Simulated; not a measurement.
The geometry is COD entry 7209296, unchecked; take it as a test cell.

AlAgS$_{2}$: DFT, PBE, all-electron LAPW, scalar-relativistic.

```yaml
crystal:
  lattice:
    - [3.5000004706, 0.0, 0.0]
    - [-1.7500002353, 3.0310893208, 0.0]
    - [0.0, 0.0, 6.84]
  atoms:
    - { symbol: Al, position: [0.0, 0.0, 0.0] }
    - { symbol: Ag, position: [0.3333333333, 0.6666666667, 0.545] }
    - { symbol: S, position: [0.3333333333, 0.6666666667, 0.186] }
    - { symbol: S, position: [0.6666666667, 0.3333333333, 0.814] }
kpoints:
  mp_grid: { grid: [8, 8, 4] }
  band_path:
    path:
      - [0.0, 0.0, 0.0]
      - [0.5, 0.0, 0.0]
      - [0.3333333333, 0.3333333333, 0.0]
      - [0.0, 0.0, 0.0]
      - [0.0, 0.0, 0.5]
      - [0.5, 0.0, 0.5]
      - [0.3333333333, 0.3333333333, 0.5]
      - [0.0, 0.0, 0.5]
      - [0.5, 0.0, 0.5]
    npoints: 8
scf:
  occupations: { method: fermi_dirac, width: 0.03 }
hamiltonian:
  xc: pbe
  pseudopotentials: { kind: all_electron, lapw: { basis_error: 0.001 } }
output:
  forces: true
  stress: true
  eigenvalues: true
  fatbands: true
  populations: true
  dos: { projected: true, de: 0.2, e_range: [-14, 8] }
```

Output:

```
Al: projections on atomic orbitals take those of the free atom 1s2 2s2 2p6 3s2 3p1, of charge +0.00 (hamiltonian.pseudopotentials.projection_atoms)
Ag: projections on atomic orbitals take those of the free atom 1s2 2s2 2p6 3s2 3p6 3d10 4s2 4p6 4d10 5s1, of charge +0.00 (hamiltonian.pseudopotentials.projection_atoms)
S: projections on atomic orbitals take those of the free atom 1s2 2s2 2p6 3s2 3p4, of charge +0.00 (hamiltonian.pseudopotentials.projection_atoms)
LAPW: plane waves up to 8.303 Å⁻¹, error target 1.0e-3 eV per atom; small_component_spin mean_spin; Al in spheres of 1.322 Å, 11 of its electrons in bands, Dirac shells []; S in spheres of 1.066 Å, 14 of its electrons in bands, Dirac shells []; Ag in spheres of 1.390 Å, 19 of its electrons in bands, Dirac shells []
Engine: dft
Pseudopotentials: kind: all_electron
Pseudopotential: Al, LAPW, valence charge 11, Koelling and Harmon's equation, gaussian nucleus
Pseudopotential: Ag, LAPW, valence charge 19, Koelling and Harmon's equation, gaussian nucleus
Pseudopotential: S, LAPW, valence charge 14, Koelling and Harmon's equation, gaussian nucleus
Functional definition: PBE
  parameter kappa = 0.804
  parameter beta = 0.06672455060314922
  exchange = pbe_x(kappa = kappa, mu = beta*pi^2/3)
  correlation = pbe_c(beta = beta)
Crystal: 4 atoms, lattice volume = 72.564 Å³
Basis set: ecut = 262.6772212231151 eV, 679 PW (Γ), exchange–correlation at level 2
Bands: 35, of which v1, the nominal top of the filled ones, is band 29 counted from 1 (28 counted from 0)
Symmetry: 6 space group operations
Space group: P3m1 (ITA 156), of the structure as read, at distance tolerance 4.2e-5 Å
k-points: 35 of 256 (time reversal used)
Non-local potential: Al, projectors of the file, none
Non-local potential: Ag, projectors of the file, none
Non-local potential: S, projectors of the file, none
Initial density: superposition of atomic densities (chi_scale 0.1, normalization cell, long waves kept (reshape's long-wave potential 0.15 eV rms))
Initial wavefunctions: plane waves of lowest kinetic energy (no species holds an atomic orbital)
Functional: x = pbe(κ = 0.804, μ = 0.2195149727645171), c = pbe(β = 0.06672455060314922)
iter 1 solved again at ethr=5.44e-3 eV; its pass at ethr=1.00e-1 eV (dr2=3.16e0 eV) is discarded
SCF iter   1: F=—  HF=-172992.884384 eV  |F-HF|=—  |Δ(HF+E_count)|=         —  Δρ=4.16e-2  dr2=3.16e0  ethr=5.44e-3  ⟨swp⟩=2.0  Hψ=8472  notcnv=0
preconditioner: auto → Resta (q_TF=auto, 2.628 Å⁻¹)  ε∞=6.1  [insulator: Δε(μ)=1.690 eV  Ē_g=9.805 eV  σ=0.030 eV  W_gap=1.00  n_scr=22 (ndim 8)  ℏωp=22.2 eV  f_vac=0.022  D(μ)=0.00/eV (n_scr^D=0)  ε∞_Penn≈6.1]
SCF iter   2: F=—  HF=-172992.048460 eV  |F-HF|=—  |Δ(HF+E_count)|=   8.36e-1  Δρ=1.82e-2  dr2=4.43e-1  ethr=5.44e-3  ⟨swp⟩=3.0  Hψ=3628  notcnv=0
SCF iter   3: F=—  HF=-172991.939786 eV  |F-HF|=—  |Δ(HF+E_count)|=   1.09e-1  Δρ=1.22e-2  dr2=2.70e-1  ethr=7.64e-4  ⟨swp⟩=2.0  Hψ=3536  notcnv=0
iter 4 solved again at ethr=3.41e-5 eV; its pass at ethr=4.66e-4 eV (dr2=1.98e-2 eV) is discarded
SCF iter   4: F=—  HF=-172991.875896 eV  |F-HF|=—  |Δ(HF+E_count)|=         —  Δρ=4.19e-3  dr2=1.98e-2  ethr=3.41e-5  ⟨swp⟩=2.0  Hψ=6208  notcnv=0
the basis was enlarged: its passes take 501.4 KiB over the memory plan, 1 of 1 planned eigensolver slots
SCF iter   5: F=—  HF=-172991.876671 eV  |F-HF|=—  |Δ(HF+E_count)|=   7.75e-4  Δρ=9.73e-4  dr2=8.66e-4  ethr=3.41e-5  ⟨swp⟩=2.7  Hψ=3566  notcnv=0
SCF iter   6: F=—  HF=-172991.876712 eV  |F-HF|=—  |Δ(HF+E_count)|=   4.12e-5  Δρ=3.09e-4  dr2=9.27e-5  ethr=1.49e-6  ⟨swp⟩=3.0  Hψ=3429  notcnv=0
SCF iter   7: F=—  HF=-172991.876793 eV  |F-HF|=—  |Δ(HF+E_count)|=   8.02e-5  Δρ=7.79e-5  dr2=9.21e-6  ethr=1.60e-7  ⟨swp⟩=3.0  Hψ=3619  notcnv=0
SCF iter   8: F=—  HF=-172991.876797 eV  |F-HF|=—  |Δ(HF+E_count)|=   4.60e-6  Δρ=2.83e-5  dr2=9.90e-7  ethr=1.59e-8  ⟨swp⟩=3.0  Hψ=3701  notcnv=0
SCF iter   9: F=—  HF=-172991.876797 eV  |F-HF|=—  |Δ(HF+E_count)|=   9.59e-8  Δρ=1.19e-5  dr2=1.91e-7  ethr=1.71e-9  ⟨swp⟩=3.0  Hψ=3498  notcnv=0
SCF iter  10: F=-172991.876797 eV  HF=-172991.876797 eV  |F-HF|=1.56e-8  |Δ(HF+E_count)|=   4.14e-8  Δρ=3.17e-6  dr2=1.24e-8  ethr=3.29e-10  ⟨swp⟩=3.0  Hψ=3452  notcnv=0
SCF 1 converged in 10 iterations: F = -172991.876797 eV  dr2 = 1.24e-8
NSCF: frozen V_eff on 65 k-points
SCF converged after 10 iterations
Free energy (F): -172991.876797 eV
Harris-Foulkes:  -172991.876797 eV  (|F-HF|=1.56e-8)
Internal energy: -172991.876797 eV  (E = F + TS)
E sigma→0 (E₀):  -172991.876797 eV
Fermi energy:    10.451325 eV
--- Per-component energies (eV) ---
  E_band       = -3265.825654
  E_kinetic    = 179694.730551
  E_xc         = -5972.445198
  E_electrostatic = -346714.162151  (all electrons and nuclei)
  E_smearing   = -0.000000  (= −TS)
  E_closure    = 0.000000  (closes the sum)
  E_atoms      = -172974.532353  (free atoms, spherical and without spin; not in F)
  Σ components = -172991.876797   (vs F -172991.876797, Δ=0.00e0)
  Basis errors (estimates in eV, not in F): energy 3.6e-4 per atom: plane waves 3.1e-4 (1.7e-4 summed), levels above the bands 2.5e-103, relativity 2.3e-8, radial functions 5.3e-5, core shells 1.4e-6; eigenvalues (radial functions only) 1.7e-6; not estimated: angular momenta, meshes, grids; target (lapw.basis_error) 1.0e-3; muffin-tin radii Al 1.322 Å, S 1.066 Å, Ag 1.390 Å
--- Forces (eV/Å), atoms counted from 1 ---
  atom   1  Al     0.00000000     0.00000000     0.95175009
  atom   2  Ag     0.00000000     0.00000000    -0.23418011
  atom   3  S      0.00000000    -0.00000000     0.33407921
  atom   4  S      0.00000000     0.00000000    -1.05167049
  max |Σ_I F_I| component: 2.13e-5 eV/Å
--- Stress (GPa, compression-positive) ---
        3.319058       0.000000       0.000000
        0.000000       3.319058      -0.000000
        0.000000      -0.000000       3.507669
  P = ⅓ Tr σ = 3.3819 GPa (33.819 kbar)
--- Band table (eV; the first three rows and the last of 35) ---
  k-point 0: bands = ["-195.2582", "-194.7816", "-140.0389", "-140.0211", "-140.0211", "-139.5767", "-139.5377", "-139.5377", "-93.1526", "-80.9595", "-54.6211", "-54.6211", "-54.6208", "-44.4953", "-44.4457", "-44.4457", "-4.6268", "-2.6443", "3.6474", "5.6951", "6.2751", "6.2751", "6.6434", "6.6434", "8.6262", "8.6262", "8.7688", "9.4327", "9.4327", "11.3184", "14.3188", "14.9657", "15.9201", "15.9201", "17.8233"]
  k-point 1: bands = ["-195.2582", "-194.7816", "-140.0389", "-140.0211", "-140.0211", "-139.5767", "-139.5377", "-139.5377", "-93.1526", "-80.9595", "-54.6211", "-54.6211", "-54.6208", "-44.4953", "-44.4457", "-44.4457", "-4.5915", "-2.7292", "3.9222", "5.8164", "6.2690", "6.2690", "6.6336", "6.6336", "7.7910", "8.7159", "8.7159", "9.3675", "9.3675", "12.3156", "14.1830", "14.8101", "15.7654", "15.7654", "17.7781"]
  k-point 2: bands = ["-195.2582", "-194.7816", "-140.0389", "-140.0211", "-140.0211", "-139.5767", "-139.5377", "-139.5377", "-93.1526", "-80.9595", "-54.6211", "-54.6211", "-54.6208", "-44.4953", "-44.4457", "-44.4457", "-4.5537", "-2.8148", "4.2316", "6.2627", "6.2627", "6.2790", "6.6246", "6.6246", "6.6581", "8.8289", "8.8289", "9.2784", "9.2784", "13.4592", "13.8654", "14.4604", "15.6234", "15.6234", "17.7601"]
  k-point 34: bands = ["-195.2582", "-194.7816", "-140.0389", "-140.0211", "-140.0211", "-139.5767", "-139.5377", "-139.5377", "-93.1525", "-80.9590", "-54.6221", "-54.6218", "-54.6207", "-44.4941", "-44.4544", "-44.4517", "-2.6395", "-2.0632", "3.3250", "4.2846", "4.8979", "5.8307", "6.2266", "6.6223", "6.9261", "6.9684", "7.1749", "8.4573", "9.2612", "12.9968", "14.0853", "14.6816", "15.7616", "16.6366", "17.8998"]
--- Löwdin populations: 4 sites ---
  site symbol       q [e]
     0     Al     12.5434
     1     Ag     46.4744
     2      S     16.3384
     3      S     16.4319
  spilling = 0.002304 (of n_electrons = 92.000000)
```

populations.tsv:

```
# site	symbol	l	j	q
# orbitals = lowdin
# n_electrons = 92.000000
# spilling = 0.002304
# projection_atom_Al: 1s2 2s2 2p6 3s2 3p1
# projection_atom_Ag: 1s2 2s2 2p6 3s2 3p6 3d10 4s2 4p6 4d10 5s1
# projection_atom_S: 1s2 2s2 2p6 3s2 3p4
0	Al	0_1S	-	1.999895
0	Al	0_2S	-	1.990105
0	Al	0_3S	-	0.784395
0	Al	1_2P	-	5.996143
0	Al	1_3P	-	1.772845
1	Ag	0_1S	-	1.999999
1	Ag	0_2S	-	1.999967
1	Ag	0_3S	-	1.999470
1	Ag	0_4S	-	1.991446
1	Ag	0_5S	-	0.597618
1	Ag	1_2P	-	6.000000
1	Ag	1_3P	-	5.999988
1	Ag	1_4P	-	5.998342
1	Ag	2_3D	-	9.999999
1	Ag	2_4D	-	9.887605
2	S	0_1S	-	1.999860
2	S	0_2S	-	1.990297
2	S	0_3S	-	1.639065
2	S	1_2P	-	5.998889
2	S	1_3P	-	4.710250
3	S	0_1S	-	1.999866
3	S	0_2S	-	1.990722
3	S	0_3S	-	1.654276
3	S	1_2P	-	5.998890
3	S	1_3P	-	4.788133
```

Run time: the run behind this (4 atoms in its input) took 69 s on one thread (processor not recorded). The program was a development build.
